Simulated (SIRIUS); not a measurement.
# ZrB (Fm-3m) in SIRIUS: notebook

The runs below take ZrB through equation of state, with PBE, PBE+D3, PBE+D3(BJ), PBE+D4.

Everything below comes from runs of SIRIUS 7.12.0. Logs are shortened: lines on timing, memory, paths and dates and some standing lists are left out, and cuts for length are marked. The log counts tension as positive stress, the text compression.

### 1 The structure

Symmetry: Fm-3m, No. 225, cubic system. The conventional cell has a = 4.650 Å, b = 4.650 Å, c = 4.650 Å, α = 90.00°, β = 90.00°, γ = 90.00°. Zr (site symmetry m-3m) is surrounded by 6 B at 2.33 Å. B (site symmetry m-3m) has 6 Zr at 2.33 Å as nearest neighbours.

### 2 Equation of state, PBE

The input, run.py:

```python
import json, subprocess
import numpy as np
from ase.io import read
from ase.units import Bohr, Hartree
from ase.calculators.calculator import Calculator, all_changes, SCFError
from ase.eos import EquationOfState
from ase.units import GPa

class Sirius(Calculator):
    """Writes sirius.json, runs sirius.scf and reads output.json. Species files lie in the folder."""
    implemented_properties = ["energy", "free_energy", "forces", "magmom", "magmoms"]

    def __init__(self, settings, start):
        super().__init__()
        self.settings, self.start, self.warm = settings, start, False

    def run(self, atoms, settings, task):
        symbols = atoms.get_chemical_symbols()
        types = sorted(set(symbols))
        spin = settings["parameters"]["num_mag_dims"] > 0
        rows = {t: [] for t in types}
        for s, x, m in zip(symbols, atoms.get_scaled_positions(wrap=False), atoms.get_initial_magnetic_moments()):
            rows[s].append(list(x) + ([0, 0, m] if spin else []))
        cell = dict(lattice_vectors=(atoms.cell[:] / Bohr).tolist(), atom_types=types,
                    atom_files={t: t + ".json" for t in types}, atoms=rows)
        with open("sirius.json", "w") as f:
            json.dump(dict(settings, unit_cell=cell), f, indent=1)
        with open("sirius.log", "a") as log:
            subprocess.run(["sirius.scf", "--input=sirius.json", "--output=output.json", f"--task={task}"],
                           stdout=log, stderr=log, check=True)
        with open("output.json") as f:
            return json.load(f)["ground_state"], np.argsort(np.argsort(symbols, kind="stable"))

    def calculate(self, atoms=None, properties=["energy"], system_changes=all_changes):
        super().calculate(atoms, properties, system_changes)
        if not self.warm or "cell" in system_changes:
            loose = dict(self.settings, parameters={**self.settings["parameters"], **self.start})
            self.run(atoms, loose, task=0)  # loose LDA density as the start
            self.warm = True
        gs, order = self.run(atoms, self.settings, task=1)
        if not gs["converged"]:
            raise SCFError("SIRIUS did not converge")
        e = gs["energy"]
        free = e["free"] * Hartree  # E - TS, whose slope the forces are
        self.results = dict(energy=free, free_energy=free,
                            forces=np.array(gs["forces"])[order] * Hartree / Bohr)
        if "magnetisation" in gs:
            self.results["magmom"] = gs["magnetisation"]["total"][2]
            self.results["magmoms"] = np.array(gs["magnetisation"]["atoms"])[order, 2]
        self.gap, self.fermi = gs["band_gap"] * Hartree, gs["efermi"] * Hartree

settings = {'control': {'processing_unit': 'cpu',
             'std_evp_solver_name': 'lapack',
             'gen_evp_solver_name': 'lapack',
             'verbosity': 1,
             'print_forces': True,
             'ortho_rf': True,
             'use_second_variation': True,
             'rmt_max': 3.0},
 'parameters': {'electronic_structure_method': 'full_potential_lapwlo',
                'xc_functionals': ['XC_GGA_X_PBE', 'XC_GGA_C_PBE'],
                'core_relativity': 'dirac',
                'valence_relativity': 'iora',
                'num_fv_states': 17,
                'smearing': 'fermi_dirac',
                'smearing_width': 0.0018374661,
                'pw_cutoff': 20,
                'gk_cutoff': 3.78,
                'lmax_apw': 11,
                'lmax_rho': 8,
                'lmax_pot': 8,
                'num_mag_dims': 0,
                'auto_rmt': 0,
                'ngridk': [10, 10, 10],
                'shiftk': [0, 0, 0],
                'num_dft_iter': 80,
                'energy_tol': 1e-07,
                'density_tol': 1e-05,
                'use_symmetry': True},
 'settings': {'tol_ne': 1e-10},
 'iterative_solver': {'type': 'exact'},
 'mixer': {'type': 'anderson', 'beta': 0.5, 'max_history': 8}}
start = {'xc_functionals': ['XC_LDA_X', 'XC_LDA_C_PW'],
 'ngridk': [4, 4, 4],
 'gk_cutoff': 3.02,
 'smearing': 'fermi_dirac',
 'smearing_width': 0.0055,
 'energy_tol': 0.01,
 'density_tol': 0.05,
 'num_dft_iter': 30}

atoms = read("ZrB.xyz")
sirius = Sirius(settings, start)
atoms.calc = sirius

cell = atoms.cell.copy()
volumes, energies = [], []
for x in [0.94, 0.96, 0.98, 1.0, 1.02, 1.04, 1.06]:
    atoms.set_cell(cell * x ** (1 / 3), scale_atoms=True)
    volumes.append(atoms.get_volume() / len(atoms))
    energies.append(atoms.get_potential_energy() / len(atoms))
    print(f"{volumes[-1]:10.4f} A^3/atom {energies[-1]:16.6f} eV/atom")
eos = EquationOfState(volumes, energies, eos="birchmurnaghan")
v0, e0, b0 = eos.fit()
print(f"V0 {v0:.4f} A^3/atom, B0 {b0 / GPa:.2f} GPa, B0' {eos.eos_parameters[2]:.2f}")
result = dict(volumes=volumes, energies=energies)
result.update(gap=sirius.gap, fermi=sirius.fermi, **{k: np.array(v).tolist() for k, v in sirius.results.items() if "mag" in k})
with open("result.json", "w") as f:
    json.dump(result, f)
```

The input, ZrB.xyz:

```xyz
2
Lattice="0.0000000000 2.3250000000 2.3250000000 2.3250000000 0.0000000000 2.3250000000 2.3250000000 2.3250000000 0.0000000000" Properties=species:S:1:pos:R:3 pbc="T T T"
Zr     0.0000000000      0.0000000000      0.0000000000
B      2.3250000000      2.3250000000      2.3250000000
```

Potentials or basis: all-electron FP-LAPW, apw+lo standard.

On the command line:

```bash
> OMP_NUM_THREADS=1 python run.py
```

The log of the run:

```text
11.8140 A^3/atom    -49307.901764 eV/atom
   12.0654 A^3/atom    -49307.980889 eV/atom
   12.3167 A^3/atom    -49308.049566 eV/atom
   12.5681 A^3/atom    -49308.108452 eV/atom
   12.8194 A^3/atom    -49308.158482 eV/atom
   13.0708 A^3/atom    -49308.200375 eV/atom
   13.3222 A^3/atom    -49308.234702 eV/atom
<dir> UserWarning: The minimum volume of your fit is not in your volumes.  You may not have a minimum in your dataset!
  warnings.warn(
V0 14.7118 A^3/atom, B0 164.83 GPa, B0' 3.68
```

sirius.log (last run):

```text
[info] SIRIUS version : 7.12.0
[info] number of MPI ranks           : 1
[info] MPI grid                      : 1 1
[info] maximum number of OMP threads : 1
[fft] FFT context for density and potential
[fft] =====================================
[fft]   plane wave cutoff                     : 20
[fft]   grid size                             : 45 45 45   total : 91125
[fft]   grid limits                           : -22 22   -22 22   -22 22
[fft]   number of G-vectors within the cutoff : 24309
[fft]   number of G-shells                    : 674
[fft] FFT context for coarse grid
[fft] =====================================
[fft]   plane wave cutoff                     : 7.56
[fft]   grid size                             : 18 18 18   total : 5832
[fft]   grid limits                           : -8 9   -8 9   -8 9
[fft]   number of G-vectors within the cutoff : 1363
[fft]   number of G-shells                    : 56
[unit cell] lattice vectors
[unit cell]   a1 :       0.0000000000      4.4797843989      4.4797843989
[unit cell]   a2 :       4.4797843989      0.0000000000      4.4797843989
[unit cell]   a3 :       4.4797843989      4.4797843989      0.0000000000
[unit cell] reciprocal lattice vectors
[unit cell]   b1 :      -0.7012821096      0.7012821096      0.7012821096
[unit cell]   b2 :       0.7012821096     -0.7012821096      0.7012821096
[unit cell]   b3 :       0.7012821096      0.7012821096     -0.7012821096
[unit cell] unit cell volume :       179.80482205 [a.u.^3]
[unit cell] 1/sqrt(omega)    :         0.07457604
[unit cell] MT volume        :        87.55283203 (48.69%)
[unit cell] IT volume        :        92.25199001 (51.31%)
[unit cell] number of atom types : 2
[unit cell] type id : 0 symbol :  B mt_radius :   1.720000 num_atoms : 1
[unit cell] type id : 1 symbol : Zr mt_radius :   2.510000 num_atoms : 1
[unit cell] total number of atoms : 2
[unit cell] number of symmetry classes : 2
[unit cell] minimum bond length:     4.479784
[sym] space group number   : 225
[sym] international symbol : Fm-3m
[sym] Hall symbol          : -F 4 2 3
[sym] space group transformation matrix :
[sym]   0.0000  0.5000  0.5000
[sym]   0.5000  0.0000  0.5000
[sym]   0.5000  0.5000  0.0000
[sym] space group origin shift :
[sym]   0.0000  0.0000 -0.0000
[sym] number of space group operations  : 48
[sym] number of magnetic group operations : 48
[sym] metric tensor error: 0.0000e+00
[sym] rotation matrix error: 1.2504e-17
[atom type] label          : B
[... 159 lines left out ...]
[print_info]   ik                vk                    weight  num_gkvec   gklo_basis_size
[print_info] --------------------------------------------------------------------------------
[print_info]    0   0.0000   0.0000   0.0000         0.001000        169               248
[print_info]    1   0.1000   0.0000   0.0000         0.008000        169               248
[print_info]    2   0.2000   0.0000   0.0000         0.008000        162               241
[print_info]    3   0.3000   0.0000   0.0000         0.008000        153               232
[print_info]    4   0.4000   0.0000   0.0000         0.008000        162               241
[print_info]    5   0.5000   0.0000   0.0000         0.004000        168               247
[... 39 lines left out ...]
[print_info]   45  -0.3000   0.4000   0.2000         0.024000        166               245
[print_info]   46  -0.3000   0.5000   0.2000         0.012000        162               241
[find] density tolerance         : 1e-05
[find] total energy tolerance    : 1e-07
[find] iter_solver_tol (initial) : 0.01
[find] iter_solver_tol (target)  : 1e-13
[find] num_dft_iter              : 80
Charges and magnetic moments
atom      charge    core leakage
   0    3.783612    0.000000e+00
   1   37.977642    0.000000e+00

total core leakage    : 0.00000000e+00
interstitial charge   : 3.238607
total charge          : 44.999861
[find] Charges and magnetic moments
[find] --------------------------------------------------------------------------------
[find] atom      charge    core leakage
[find] --------------------------------------------------------------------------------
[find]    0    3.792044    1.188774e-04
[find]    1   37.966955    5.516167e-06
[find] total core leakage    : 1.24393579e-04
[find] interstitial charge   : 3.240868
[find] total charge          : 44.999867
[find] Energy
[find] --------------------------------------------------------------------------------
[find] valence_eval_sum               :      -4.82875953
[find] core_eval_sum                  :   -2135.90156234
[find] kinetic energy                 :    3740.89554523
[find] enuc                           :   -4383.54399521
[find] <rho|V^{XC}>                   :    -154.26870656
[find] <rho|E^{XC}>                   :    -118.44870755
[... 30 lines left out ...]
[find] valence_eval_sum               :      -4.56334716
[find] core_eval_sum                  :   -2134.95579023
[find] kinetic energy                 :    3744.07708659
[find] enuc                           :   -4385.03800808
[find] <rho|V^{XC}>                   :    -154.31264278
[find] <rho|E^{XC}>                   :    -118.48535941
[find] <mag|B^{XC}>                   :       0.00000000
[find] <rho|V^{H}>                    :   -5729.28358120
[find] smearing (-TS)                 :      -0.00036875
[find] SCF correction                 :       0.00000475
[find] Total energy                   :   -3624.08806674 (Ha),   -7248.17613348 (Ry)
[find] Free energy (E-TS)             :   -3624.08843549 (Ha),   -7248.17687097 (Ry)
[find] band gap (eV)                  :       0.00000000
[find] Efermi                         :       0.33764933
[find] iteration : 6, RMS (target) : 5.2685e-06 (1.0000e-05) , energy difference (target) : 1.5712e-08 (1.0000e-07)
[find] converged after 7 SCF iterations!
Warning in function "check_num_electrons" at src/density/density.cpp:1179
wrong number of electrons
  obtained value : 44.9999
  target value : 45
  difference : 0.00012843
  total core leakage : 0.000126511
    atom class : 0, core leakage : 0.000120949
    atom class : 1, core leakage : 5.56251e-06
[find] Charges and magnetic moments
[find] --------------------------------------------------------------------------------
[find] atom      charge    core leakage
[find] --------------------------------------------------------------------------------
[find]    0    3.792288    1.209487e-04
[find]    1   37.963826    5.562512e-06
[find] total core leakage    : 1.26511175e-04
[find] interstitial charge   : 3.243758
[find] total charge          : 44.999872
[find] Energy
[find] --------------------------------------------------------------------------------
[find] valence_eval_sum               :      -4.56334716
[find] core_eval_sum                  :   -2134.95579023
[find] kinetic energy                 :    3744.07708659
[find] enuc                           :   -4385.03800808
[find] <rho|V^{XC}>                   :    -154.31264278
[find] <rho|E^{XC}>                   :    -118.48535941
[find] <mag|B^{XC}>                   :       0.00000000
[find] <rho|V^{H}>                    :   -5729.28358120
[find] smearing (-TS)                 :      -0.00036875
[find] SCF correction                 :       0.00000475
[find] Total energy                   :   -3624.08806674 (Ha),   -7248.17613348 (Ry)
[find] Free energy (E-TS)             :   -3624.08843549 (Ha),   -7248.17687097 (Ry)
[find] band gap (eV)                  :       0.00000000
[find] Efermi                         :       0.33764933
[ground_state]
[ground_state] ==== total Forces in Ha/bohr =====
[ground_state] atom:    0, force:       0.0000000      0.0000000      0.0000000
[ground_state] atom:    1, force:       0.0000000      0.0000000      0.0000000
```

B.json:

```text
{
  "name": "boron",
  "symbol": "B",
  "number": 5,
  "mass": 10.811,
  "rmin": 1e-06,
  "rmt": 1.72,
  "nrmt": 800,
  "rinf": 17.81,
  "core": "1s",
  "valence": [
    {"basis": [{"enu": 0.15, "dme": 0, "n": 0, "auto": 0}, {"enu": 0.15, "dme": 1, "n": 0, "auto": 0}]},
    {"l": 0, "n": 1, "basis": [{"enu": 0.1959, "dme": 0, "n": 0, "auto": 0}]},
    {"l": 1, "n": 2, "basis": [{"enu": 0.25, "dme": 0, "n": 0, "auto": 0}]},
    {"l": 2, "n": 3, "basis": [{"enu": 0.25, "dme": 0, "n": 0, "auto": 0}]},
    {"l": 3, "n": 4, "basis": [{"enu": 0.25, "dme": 0, "n": 0, "auto": 0}]}
  ],
  "lo": [
    {
      "l": 0,
      "basis": [{"enu": 0.1959, "dme": 0, "n": 0, "auto": 0}, {"enu": 0.1959, "dme": 1, "n": 0, "auto": 0}]
    },
    {
      "l": 0,
      "basis": [{"enu": 0.1959, "dme": 1, "n": 0, "auto": 0}, {"enu": 0.1959, "dme": 2, "n": 0, "auto": 0}]
    },
    {
      "l": 0,
      "basis": [{"enu": 0.1959, "dme": 0, "n": 0, "auto": 0}, {"enu": 4.2521, "dme": 0, "n": 0, "auto": 0}]
    },
    {"l": 1, "basis": [{"enu": 0.25, "dme": 0, "n": 0, "auto": 0}, {"enu": 0.25, "dme": 1, "n": 0, "auto": 0}]},
    {"l": 1, "basis": [{"enu": 0.25, "dme": 1, "n": 0, "auto": 0}, {"enu": 0.25, "dme": 2, "n": 0, "auto": 0}]},
    {"l": 1, "basis": [{"enu": 0.25, "dme": 0, "n": 0, "auto": 0}, {"enu": 4.9147, "dme": 0, "n": 0, "auto": 0}]},
    {"l": 2, "basis": [{"enu": 0.25, "dme": 0, "n": 0, "auto": 0}, {"enu": 0.25, "dme": 1, "n": 0, "auto": 0}]},
    {"l": 2, "basis": [{"enu": 0.25, "dme": 1, "n": 0, "auto": 0}, {"enu": 0.25, "dme": 2, "n": 0, "auto": 0}]},
    {"l": 2, "basis": [{"enu": 0.25, "dme": 0, "n": 0, "auto": 0}, {"enu": 5.5231, "dme": 0, "n": 0, "auto": 0}]},
    {"l": 3, "basis": [{"enu": 0.25, "dme": 0, "n": 0, "auto": 0}, {"enu": 0.25, "dme": 1, "n": 0, "auto": 0}]}
  ],
  "free_atom": [... radial grid and density of the free atom, the start of the SCF ...]
}
```

Run time: 4.5 min. Hardware: 1 thread of Arm Neoverse V2, shared host; peak memory 0.44 GiB.

Results:

```
Equilibrium volume : outside the volumes run
```

Energy against volume, from the lowest point:
| volume (Å³/atom) | energy (meV/atom) |
| --- | --- |
| 11.814 | 332.94 |
| 12.065 | 253.81 |
| 12.317 | 185.14 |
| 12.568 | 126.25 |
| 12.819 | 76.22 |
| 13.071 | 34.33 |
| 13.322 | 0.00 |

Caveat: the minimum lies near or beyond the end of the volumes run.

### 3 Equation of state, PBE+D3

Changes to run.py since step 2:

```diff
@@ -7,2 +7,4 @@
 from ase.units import GPa
+from ase.calculators.mixing import SumCalculator
+from dftd3.ase import DFTD3
 
@@ -95,3 +97,4 @@
 sirius = Sirius(settings, start)
-atoms.calc = sirius
+dispersion = DFTD3(method="pbe", damping="d3zero")
+atoms.calc = SumCalculator([sirius, dispersion])
 
@@ -109,2 +112,3 @@
 result.update(gap=sirius.gap, fermi=sirius.fermi, **{k: np.array(v).tolist() for k, v in sirius.results.items() if "mag" in k})
+result['dispersion'] = dispersion.get_potential_energy(atoms)
 with open("result.json", "w") as f:
```

ZrB.xyz is that of step 2.

Potentials or basis: all-electron FP-LAPW, apw+lo standard.

On the command line:

```bash
> OMP_NUM_THREADS=1 python run.py
```

It took 4.5 min on 1 thread of Arm Neoverse V2, shared host; peak memory 0.44 GiB.

Results (log left out):

```yaml
Equilibrium_volume: "14.38 Å³/atom (rough: see the caveat)"
Bulk_modulus: 173 GPa (rough)
```

Energy against volume, from the lowest point:
```tsv
volume (Å³/atom)	energy (meV/atom)
11.814	286.50
12.065	215.75
12.317	155.17
12.568	104.12
12.819	61.70
13.071	27.18
13.322	0.00
```

Caveat: the minimum lies near or beyond the end of the volumes run.

### 4 Equation of state, PBE+D3(BJ)

Changes to run.py since step 3:

```diff
@@ -97,3 +97,3 @@
 sirius = Sirius(settings, start)
-dispersion = DFTD3(method="pbe", damping="d3zero")
+dispersion = DFTD3(method="pbe", damping="d3bj")
 atoms.calc = SumCalculator([sirius, dispersion])
```

ZrB.xyz is that of step 3.

On the command line:

```bash
> OMP_NUM_THREADS=1 python run.py
```

Run time: 4.5 min. Hardware: 1 thread of Arm Neoverse V2, shared host; peak memory 0.44 GiB.

The run converged. Its results:

* Equilibrium volume: 14.33 Å³/atom (rough: see the caveat)
* Bulk modulus: 172 GPa (rough)

Energy against volume, from the lowest point:
```
volume (Å³/atom)  energy (meV/atom)
          11.814             276.41
          12.065             207.73
          12.317             149.03
          12.568              99.73
          12.819              58.90
          13.071              25.84
          13.322               0.00
```

Caveat: the minimum lies near or beyond the end of the volumes run.

[end of part 1 of 2]
